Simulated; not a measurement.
# Choice of functional: La

```yaml
crystal:
  lattice:
    - [-2.12383, 2.12383, 2.12383]
    - [2.12383, -2.12383, 2.12383]
    - [2.12383, 2.12383, -2.12383]
  atoms:
    - { symbol: La, position: [0.00000, 0.00000, 0.00000] }
```

Structure from Materials Project entry mp-10023 (possibly hypothetical), not relaxed further.

No spin–orbit coupling, which matters for the heavy atoms here.

One fixed cell is solved with several functionals by all-electron LAPW, scalar-relativistically. A positive pressure means that the functional wants a larger cell.

Sampling and basis: a Γ-centred 11×11×11 k mesh, Fermi–Dirac smearing of 0.03 eV, basis error target 0.5 meV/atom, no spin polarisation.

Q: Order the settings by the pressure that they give at this fixed cell, lowest first.
A. LDA
B. PBEsol
C. PBE
D. r²SCAN

A: A (-3.55 GPa), B (-2.28 GPa), C (-0.26 GPa), D (0.10 GPa).

```csv
setting,P (GPa),"lowest level at Γ above −25 eV, from the valence-band top or, without a gap, the Fermi level (eV)"
LDA,-3.55,-15.89
PBEsol,-2.28,-15.89
r²SCAN,0.10,-16.70
PBE,-0.26,-15.94
```

Timing: 4 timed runs behind this took 4.5 to 7.1 s of wall time each, on one thread of Intel Xeon Platinum 8488C (Sapphire Rapids), where recorded. Some hosts were shared, and the program was a development build.
